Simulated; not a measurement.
**LaHg2**

Method: PBEsol, scalar-relativistic; no spin polarisation; PAW, 420 eV, 8×8×8 k-mesh, Gaussian smearing of 0.05 eV; PAW files: the program's generated set soft_2.

```
La Hg
1.0
     5.00329    0.00000    0.00000
    -2.50164    4.33297    0.00000
     0.00000    0.00000    3.47525
La Hg
1 2
Direct
  0.00000 0.00000 0.00000
  0.33333 0.66667 0.50050
  0.66667 0.33333 0.49950
```

The chain of runs began from a cell as deposited in COD, expanded in volume.

The cell has space group P6/mmm (read at 0.01 Å). In it the stress is -0.01, -0.01, 0.00, 0.00, 0.00, 0.00 GPa and the largest force component 0.003 eV/Å. Each change below starts from this cell, without further relaxation. Stress is in GPa, positive in compression, in the order xx, yy, zz, yz, xz, xy; energies are counted from the cell above and are free energies with the smearing's entropy, which match forces and stress in a metal.

Task: One atom was moved along a Cartesian axis, and these forces appeared. Which atom, and about how far?
```tsv
atom	Fx (eV/Å)	Fy	Fz
La1	0.000	0.000	0.113
Hg2	0.000	0.000	0.001
Hg3	0.000	0.000	-0.114
```

Result: Atom 3 (Hg) is moved by 0.08 Å along z; the energy changes by 4.5 meV per cell.

Task: What stress follows from an engineering strain of 2 % in xy, atoms carried along?

Result: 0.04, 0.03, 0.02, 0.00, 0.00, -0.78 GPa; the energy changes by 3.6 meV per cell.
```tsv
atom	Fx (eV/Å)	Fy	Fz
La1	0.000	0.000	0.000
Hg2	-0.020	0.001	-0.003
Hg3	0.020	-0.001	0.003
```
The change of the stress over the strain gives a clamped-atom stiffness of about 39 GPa for this component.
In a harmonic crystal the energy would rise by V(½Cε² − σ₀ε), with σ₀ the stress of the unstrained cell, = 3.7 meV, which matches.

No spin–orbit coupling, a notable omission for heavy elements.

The restoring force on the displaced Hg atom is balanced almost entirely by the La sublattice, while the other Hg sublattice feels only 0.001 eV/Å. This fits the geometry of the nearly flat Hg honeycomb: motion normal to the layer changes the in-plane Hg–Hg distances only to second order, whereas the inclined La–Hg contacts change length at first order. Resistance to this motion therefore probably comes mainly from La–Hg interactions, although the near-zero Hg–Hg coupling is a sum over periodic images and could hide some cancellation.

In-plane shear does distort the Hg–Hg bonds directly. The opposite forces on the two Hg atoms arise because neither sits at an inversion centre, so shear couples to a relative displacement of the two sublattices; La, which does sit at one, stays force-free. Letting the Hg atoms follow these forces would lower the shear stiffness below 39 GPa. Both distortions raise the energy, which supports local stability against these two changes but doesn't establish that all phonons are stable.

Time and hardware: 3 timed runs behind this (PBEsol single point; inputs of 3 atoms) needed 10 to 20 s of wall time each, on 4 threads (processor not recorded). Launch command: `dft run input.yaml --threads 4 --pin off --max-ram 4096MiB --backend cpu --events-out ev --progress --plain --runs-dir out`. The program was a development build.
